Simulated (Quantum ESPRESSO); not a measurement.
Crystal: LiO.

```xyz
2
Lattice="2.5381 0.0000 0.0000 0.0000 2.5381 0.0000 0.0000 0.0000 2.5381" Properties=species:S:1:pos:R:3 pbc="T T T"
O     0.0000    0.0000    0.0000
Li    1.2691    1.2691    1.2691
```

The cell comes from a database or a generator and needn't be the stable form of this composition.

* Program: Quantum ESPRESSO 7.5
* Task: single point
* Functional: PBE
* Potentials or basis: SSSP 1.3 efficiency PBE
* Cutoff: 748 eV
* Density cutoff: 5987 eV
* k mesh: 10 × 10 × 10
* Occupations: fermi-dirac, width 0.05 eV
* Spin: no spin polarisation

On this cell: pressure -4.5 GPa; largest force zero by symmetry; band gap on the k mesh none (metal or under the smearing width).

The same run follows on a disturbed copy (atoms moved at random, drawn with an rms of 0.05 Å):

```
O Li
1.0
     2.53812    0.00000    0.00000
     0.00000    2.53812    0.00000
     0.00000    0.00000    2.53812
O Li
1 1
Direct
  0.99452 0.00908 0.99971
  0.48069 0.49336 0.50231
```

Problem. What changes?

Solution. The energy (extrapolated to zero smearing) moves by +0.8 meV/atom; pressure -4.4 GPa; largest force 0.062 eV/Å; band gap on the k mesh none (metal or under the smearing width).

Forces on the atoms (eV/Å):
```
O   -0.041 -0.046  0.008
Li   0.041  0.046 -0.008
```

Stress tensor (GPa, compression positive):
```
-4.40  0.10 -0.02
 0.10 -4.42 -0.02
-0.02 -0.02 -4.34
```

Caveats: an odd number of electrons without spin polarisation forces a metal; a magnetic or distorted state may lie lower.

Cost: of two timed runs behind this (PBE single point; inputs of 2 atoms), the shorter took 4.9 s of wall time and the longer 35 s, on one thread of Arm Neoverse V2. Launch command: `OMP_NUM_THREADS=1 pw.x -in pw.in > pw.out`. The hosts were shared with other jobs.
